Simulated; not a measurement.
# OsRu: squeezing one contact

One table from this session's results is given with a row withheld; the runs are named, their logs left out.

Program: an electronic-structure code. Level of theory: DFT PBE, with the methods named in each step. These are calculated values, not measurements.

5 further runs of the same task are left out: 5 that didn't finish.

### The starting structure

The structure is hexagonal, space group P-6m2 (No. 187). Conventional cell: a = 2.727 Å, b = 2.727 Å, c = 4.300 Å, α = 90.00°, β = 90.00°, γ = 120.00°. Ru (site symmetry -6m2) is surrounded by 6 Os at 2.66 Å and 6 Ru at 2.73 Å. Around Os (site symmetry -6m2) lie 6 Ru at 2.66 Å and 6 Os at 2.73 Å.

Structure file:

```
CELL_PARAMETERS angstrom
2.72701 0.00000 0.00000
-1.36351 2.36166 0.00000
0.00000 0.00000 4.30032
ATOMIC_POSITIONS crystal
Ru 0.00000 0.00000 0.00000
Os 0.33333 0.66667 0.50000
```

Atoms are numbered in the order of the input: Ru1, Os2.

Set-up of the first run:

input.yaml reads:

```yaml
crystal:
  lattice:
    - [2.7270104592, 0.0, 0.0]
    - [-1.3635052296, 2.3616603341, 0.0]
    - [0.0, 0.0, 4.30032006]
  atoms:
    - { symbol: Ru, position: [0.0, 0.0, 0.0] }
    - { symbol: Os, position: [0.3333333333, 0.6666666667, 0.5] }
kpoints:
  mp_grid: { grid: [13, 13, 7] }
scf:
  occupations: { method: fermi_dirac, width: 0.05 }
hamiltonian:
  xc: pbe
  pseudopotentials: { kind: paw }
output:
  forces: true
  stress: true
  eigenvalues: true
  efg: { contact_densities: true }
  populations: true
  write_density: true
  write_potential: true
  elf: true
  volumetric_format: npy
```

Launch:

```console
> dft run input.yaml --threads 1 --pin off --max-ram 2048MiB --backend cpu --events-out ev --progress --plain --runs-dir out
```

Steps of the session up to this table: Shortest bond scaled by 1, PAW; Shortest bond scaled by 0.94, PAW; Shortest bond scaled by 0.88, PAW; Shortest bond scaled by 0.76, PAW; Shortest bond scaled by 0.7, PAW; Shortest bond scaled by 0.7, PAW (source dft).

One of the session's tables, all rows but one given; the rest of the session is left out.

```
             method  length (Å)  F from the given length (eV/cell)  force along the bond (eV/Å)  pressure (GPa)  largest force (eV/Å)
                PAW       1.865                              6.729                       24.584          133.21                25.072
                PAW       2.025                              3.623                       15.223           78.77                15.780
                PAW       2.345                              0.690                        4.683           21.04                 4.894
                PAW       2.505                                  ?                            ?               ?                     ?
                PAW       2.665                              0.000                        0.000            4.48                 0.000
PAW (source dft)       1.865                                  –                       24.514          133.13                25.005
```

Q: Estimate the row for PAW, 2.505 from the others.

As computed: F from the given length (eV/cell): 0.162; force along the bond (eV/Å): 2.063; pressure (GPa): 8.55; largest force (eV/Å): 2.124.

Limits of these values: Warnings in the runs' records: gradients without spin orbit.

Cost: 6 timed runs behind this (inputs of 2 atoms) took 12 to 55 s of wall time each (median 38 s), on one thread of Arm Neoverse N1. The hosts were shared, and the program was a development build.
